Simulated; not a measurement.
How ZnO answers to pressure

```
CELL_PARAMETERS angstrom
0.00000 2.31450 2.31450
2.31450 0.00000 2.31450
2.31450 2.31450 0.00000
ATOMIC_POSITIONS crystal
Zn 0.00000 0.00000 0.00000
O 0.75000 0.75000 0.75000
```

The cell is COD entry 1537875, as deposited and not checked against the literature; nothing was relaxed. It is an old determination, and later ones may differ.

These are results of DFT, PBE, all-electron LAPW, scalar-relativistic, not measurements.

The runs use a Γ-centred 10×10×10 k mesh, Fermi–Dirac smearing of 0.02 eV, basis error target 0.5 meV/atom, no spin polarisation.

The cell is scaled evenly with fractional coordinates held. Semilocal gaps are too small, but their slopes carry over better.

| V/V(cell) | P (GPa) | gap on the k mesh (eV) |
| --- | --- | --- |
| 0.9500 | 6.20 | 0.717 |
| 0.9750 | 2.37 | 0.680 |
| 1.0000 | -0.98 | 0.644 |
| 1.0250 | -3.89 | 0.609 |

Problem. From the rows at 0.9750 and 1.0250, what is the bulk modulus at the cell's volume?

Solution. B = −ΔP/Δln V = −[(-3.89) − (2.37)]/0.05001 = 125.2 GPa.

Problem. What are the gap's volume deformation potential and pressure coefficient?

Solution. dEg/dln V = (0.609 − 0.680)/0.05001 = -1.42 eV, and dEg/dP = −(dEg/dln V)/B = 11 meV/GPa: pressure widens the gap.

Problem. Predict the row at V/V(cell) = 1.0500. How far is a linear estimate of P off?

Solution. P = -6.43 GPa, gap 0.573 eV. The linear estimate P(cell) − B ln(V/V(cell)) = -7.09 GPa misses by 0.66 GPa, since the modulus falls on expansion.

Run times: 5 timed runs behind this (inputs of 2 atoms) took 5.1 to 6.6 s of wall time each (median 5.1 s), on one thread (processor not recorded). The program was a development build.
